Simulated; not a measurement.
Convergence of ZnAg

```
Zn Ag
1.0
     3.15600    0.00000    0.00000
     0.00000    3.15600    0.00000
     0.00000    0.00000    3.15600
Zn Ag
1 1
Cartesian
  1.5780 1.5780 1.5780
  0.0000 0.0000 0.0000
```

Atoms are numbered in the order listed.

The cell is COD entry 9008800, as deposited and not checked against the literature; nothing was relaxed.

The calculation used DFT, PBE, all-electron LAPW, scalar-relativistic.

Sampling and basis: a Γ-centred 12×12×12 k mesh, Fermi–Dirac smearing of 0.03 eV, basis error target 0.25 meV/atom, no spin polarisation. One setting is then changed at a time.

```
basis error target (meV/atom)  free energy less the base's (meV/atom)  P (GPa)  cutoff chosen (eV)
                  0.25 (base)                                     0.0     2.69                 302
                            3                                       ?     2.69                 231
                           10                                     1.8     2.71                 199
                           30                                       ?     2.75                 171
                          0.1                                     0.0     2.69                 330
```

Problem. Fill in "free energy less the base's (meV/atom)" for the row "30".

Solution. 5.8.

Problem. Give the missing entry: row "3", column "free energy less the base's (meV/atom)".

Solution. 0.5.

Cost: 5 timed runs behind this (inputs of 2 atoms) took 11 to 39 s of wall time each (median 16 s), on one thread of Arm Neoverse V1 (where recorded). Launch command of the longest: `dft run input.yaml --threads 1 --pin off --max-ram 2048MiB --backend cpu --events-out ev --progress --plain --runs-dir out`. Some hosts were shared, so the times are rough. The program was a development build.
